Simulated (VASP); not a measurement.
Crystal: Li2FeS2.

```
Fe S Li
1.0
     3.80559    0.00000    0.00000
    -1.90279    3.29573    0.00000
     0.00000    0.00000    6.08492
Fe S Li
1 2 2
Direct
  0.00000 0.00000 0.00000
  0.66667 0.33333 0.22407
  0.33333 0.66667 0.77593
  0.66667 0.33333 0.64084
  0.33333 0.66667 0.35916
```

The cell comes from a database or a generator and needn't be the stable form of this composition.

- Program: VASP 6.6.1
- Task: relaxation of cell and atoms
- Functional: revPBE
- Dispersion: D3
- Potentials or basis: VASP PAW PBE potentials, release 64 (Fe, S, Li_sv)
- Cutoff: 600 eV
- k mesh: 6 × 6 × 4
- Occupations: fermi-dirac, width 0.05 eV
- Spin: collinear spin, ferromagnetic start
- Starting moments: [3.0, 0.0, 0.0, 0.0, 0.0] μB

At the start: pressure -1.8 GPa; volume 15.26 Å³/atom.

Where does the relaxation end?

Over 9 steps the energy falls by 7.3 meV/atom and the volume is 14.69 Å³/atom (-3.8 %); space group P-3m1 (No. 164, to 0.05 Å); moment 4.00 μB per cell.

The path:
```csv
step,energy change (eV),largest force (eV/Å),pressure (GPa),volume (Å³)
1,0.0000,0.1803,-1.83,76.32
2,-0.0195,0.2024,-0.36,74.41
3,-0.0224,0.2123,0.39,73.50
4,-0.0289,0.1653,0.19,73.51
5,-0.0331,0.1291,-0.09,73.51
6,-0.0353,0.0808,0.00,73.38
7,-0.0361,0.0247,0.10,73.24
8,-0.0361,0.0324,0.10,73.26
9,-0.0364,0.0076,-0.02,73.44
```

Final structure:
```yaml
crystal:
  lattice:
    - [3.74627, 0.00000, 0.00000]
    - [-1.87314, 3.24437, 0.00000]
    - [0.00000, 0.00000, 6.04202]
  atoms:
    - { symbol: Fe, position: [0.00000, 0.00000, 0.00000] }
    - { symbol: S, position: [0.66667, 0.33333, 0.22804] }
    - { symbol: S, position: [0.33333, 0.66667, 0.77196] }
    - { symbol: Li, position: [0.66667, 0.33333, 0.62891] }
    - { symbol: Li, position: [0.33333, 0.66667, 0.37109] }
```

Caveat: the cutoff is under 1.25 times the usual one of these potentials, so pressure, stress and relaxed cells hold a basis-set (Pulay) error; the PAW data sets were made with another functional, which shifts forces and pressure a little; a cell with one magnetic atom can't hold antiferromagnetic order, which such compounds often take; pairwise dispersion overbinds metals, which lowers pressure and volume.

The revPBE+D3 cell relaxation behind this (5 atoms in its input) needed 14 min of wall time on one MPI rank of Intel Xeon Platinum 8488C (Sapphire Rapids). Launch command: `mpirun -np 1 vasp_std > vasp.out`. The host was shared, so the time is rough.
